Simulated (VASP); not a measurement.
The system is Ga2Pt.

```
CELL_PARAMETERS angstrom
0.00000 2.95550 2.95550
2.95550 0.00000 2.95550
2.95550 2.95550 0.00000
ATOMIC_POSITIONS crystal
Pt 0.00000 0.00000 0.00000
Ga 0.75000 0.75000 0.75000
Ga 0.25000 0.25000 0.25000
```

- Program: VASP 6.6.1
- Task: single point
- Functional: PBE
- Potentials or basis: VASP PAW PBE potentials, release 64 (Pt, Ga_d)
- Cutoff: 520 eV
- k mesh: 8 × 8 × 8
- Occupations: fermi-dirac, width 0.05 eV
- Spin: no spin polarisation

On this cell: pressure 6.5 GPa; largest force zero by symmetry; band gap on the k mesh none (metal or under the smearing width).

The same run follows on a disturbed copy (atoms moved at random, drawn with an rms of 0.05 Å):

```
Pt Ga
1.0
     0.00000    2.95550    2.95550
     2.95550    0.00000    2.95550
     2.95550    2.95550    0.00000
Pt Ga
1 2
Direct
  0.99019 0.99959 0.99898
  0.76199 0.74453 0.74432
  0.24677 0.23978 0.25491
```

Task: What changes?

Result: The energy (extrapolated to zero smearing) moves by +6.2 meV/atom; pressure 6.7 GPa; largest force 0.427 eV/Å; band gap on the k mesh none (metal or under the smearing width).

Forces on the atoms (eV/Å):
```
Pt  -0.129  0.373  0.164
Ga   0.109 -0.225 -0.299
Ga   0.019 -0.147  0.135
```

Stress tensor (GPa, compression positive):
```
 6.75  1.69  0.36
 1.69  6.66 -0.41
 0.36 -0.41  6.77
```

Run times: of two timed runs behind this (PBE single point; inputs of 3 atoms), the shorter took 16 s of wall time and the longer 96 s, on one MPI rank of Intel Xeon 6975P-C (Granite Rapids). Launch command: `mpirun -np 1 vasp_std > vasp.out`. The hosts were shared, so the times are rough.
